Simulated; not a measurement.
# Ir (Iridium): how the settings move a single-point run

How sensitive is a single-point run of Ir (Iridium) to its settings? A reference run comes first, then one run with altered input.

The COD entry's cell or inner coordinates are ideal or old and differ from later refinements, so a difference from it is no clean test against experiment.

Computed with an electronic-structure code (reference: DFT, PBEsol, PAW with the program's default frozen-core files, scalar-relativistic; levels and slopes on a fine mesh, independent-particle optical spectra, unless a step's input says otherwise).

## 1. The system as given

The structure is cubic, space group Fm-3m (No. 225). Conventional cell: a = 3.831 Å, b = 3.831 Å, c = 3.831 Å, α = 90.00°, β = 90.00°, γ = 90.00°. Around Ir (site symmetry m-3m) lie 12 Ir at 2.71 Å.

As a file:

```cif
data_structure
_symmetry_space_group_name_H-M 'P 1'
_symmetry_Int_Tables_number 1
_cell_length_a 2.7091
_cell_length_b 2.7091
_cell_length_c 2.7091
_cell_angle_alpha 60.000
_cell_angle_beta 60.000
_cell_angle_gamma 60.000
_cell_volume 14.06
loop_
_atom_site_label
_atom_site_type_symbol
_atom_site_fract_x
_atom_site_fract_y
_atom_site_fract_z
_atom_site_occupancy
Ir1 Ir 0.00000 0.00000 0.00000 1
```

## 2. Reference

Contents of input.yaml:

```yaml
crystal:
  lattice:
    - [0.0, 1.9156, 1.9156]
    - [1.9156, 0.0, 1.9156]
    - [1.9156, 1.9156, 0.0]
  atoms:
    - { symbol: Ir, position: [0.0, 0.0, 0.0] }
kpoints:
  mp_grid: { grid: [16, 16, 16] }
scf:
  occupations: { method: fermi_dirac, width: 0.05 }
hamiltonian:
  xc: pbesol
  pseudopotentials: { kind: paw }
output:
  forces: true
  stress: true
  eigenvalues: true
  eigenstates:
    nscf_kmesh: { grid: [24, 24, 24] }
    de_dk: true
    e_range: [-14, 14]
  optics:
    e_range: [0, 20]
    de: 0.2
    sigma: 0.1
    bands: { spectra_wanted_up_to: 20 }
    nscf_kmesh: { grid: [24, 24, 24] }
    drude_damping: 0.05
checkpoint:
  write: ck
  write_wavefunctions: false
```

Launch:

```console
$ dft run input.yaml --threads 1 --pin off --max-ram 3072MiB --backend cpu --events-out ev --progress --plain --runs-dir out
```

## 3. Variant: mp_grid.shift [0.5, 0.5, 0.5], lower_state_search off, xc_grid 4

Changes to input.yaml since step 2:

```diff
@@ -8,5 +8,6 @@
 kpoints:
-  mp_grid: { grid: [16, 16, 16] }
+  mp_grid: { grid: [16, 16, 16], shift: [0.5, 0.5, 0.5] }
 scf:
   occupations: { method: fermi_dirac, width: 0.05 }
+  lower_state_search: "off"
 hamiltonian:
@@ -32 +33,3 @@
   write_wavefunctions: false
+basis:
+  xc_grid: 4
```

Before running it: what results should come out? Wanted: for each run, ending; energy change; pressure; gap; force.

The runs gave:

```
                                                                run     ending  energy change  pressure (GPa)  gap (eV)  force (eV/Å)  cycles     time
                                                          reference  converged              0             0.0      0.00          0.00       -     48 s
1: mp_grid.shift [0.5, 0.5, 0.5], lower_state_search off, xc_grid 4  converged  -8.5 meV/atom            -0.2      0.00          0.00       7  1.9 min
```

Residual by cycle in the longest SCF loop of each run; runs are numbered as in the table. The quantity is the density residual dr2, in eV.

```
cycle  reference    run 1
    1    0.00139  0.00189
    2     1.0e-4   1.1e-4
    3     1.8e-5   2.2e-5
    4     5.8e-8   8.5e-8
    5     3.3e-9   5.3e-9
    6    3.5e-11  1.2e-10
    7    7.6e-13  1.5e-12
```

**Reading.** Changing the k-point mesh, search for lower states and numerical grids moves the energy by -8.5 meV/atom.

**Sources of the measured values.**

Iridium (fcc metal, Fm-3m): electronic spectra and dielectric response

Iridium is a face-centred cubic metal held together largely by a broad, partly filled 5d band that crosses the Fermi level, so its low-energy optical response joins free-carrier and interband parts. Reflectivity of a sputtered polycrystalline film on oxidised silicon at room temperature, analysed by Kramers–Kronig transformation and Drude–Lorentz fitting, gives a bound-charge dielectric constant at zero frequency of 48 ± 10 [3]. This excludes the Drude term and corresponds to the interband part of a calculated response. Because the crystal is cubic, the film gives the same optical information as a single crystal [3]. The interband absorption peaks include those at 1.0, 1.9, 3.1 and 4.2 eV; they are assigned to transitions from occupied to empty 5d bands with the help of a calculated density of states [3].

Valence-band photoemission on iridium powder places the d-band centre at −3.99 eV relative to the Fermi level [4]. The spectrum samples occupied states only, so a centre taken over the whole d band would lie higher.

The empty 5d states appear at the L₃ edge. The fitted white-line maximum of a powder at room temperature is at 11218.1 ± 0.1 eV [1], while the first derivative for a metal foil gives a threshold of 11215.8 eV [2]. The two mark different points of the edge and need not coincide.

For the metallic component of the 4f₇/₂ and 4f₅/₂ core levels, photoemission gives about 61.0 and 64.0 eV in an anodised Ir(Ni) film on glassy carbon [5], and 60.8 and 63.8 eV in a partly oxidised film grown by atomic layer deposition on NiO/Ni/ZrO₂/n-Si [6]. The spin-orbit splitting is 3.0 eV in both.

Sources

[1] "Spin-Orbit Coupling in Iridium-Based 5d Compounds Probed by X-ray Absorption Spectroscopy" (2012, arXiv:1205.6540)
[2] "Iridium Single Atoms to Nanoparticles: Nurturing the Local Synergy with Cobalt‐Oxide Supported Palladium Nanoparticles for Oxygen Reduction Reaction" (2024, doi:10.1002/advs.202404076)
[3] "Dielectric constants of Ir, Ru, Pt, and IrO2: Contributions from bound charges" (2006, arXiv:cond-mat/0607027)
[4] "Sub-10-nm-sized Au@AuxIr1−x metal-core/alloy-shell nanoparticles as highly durable catalysts for acidic water splitting" (2024, doi:10.1093/nsr/nwae056)
[5] "Oxygen Evolution Reaction at IrO2/Ir(Ni) Film Electrodes Prepared by Galvanic Replacement and Anodization: Effect of Precursor Ni Film Thickness" (2019, doi:10.3390/molecules24112095)
[6] "Atomically dispersed iridium catalysts on silicon photoanode for efficient photoelectrochemical water splitting" (2023, doi:10.1038/s41467-023-36335-0)

Of two timed runs behind this, the shorter took 48 s of wall time and the longer 1.9 min, on one thread of Intel Xeon 6975P-C (Granite Rapids). For example: PBEsol band structure, 48 s. The hosts were shared, and the program was a development build.
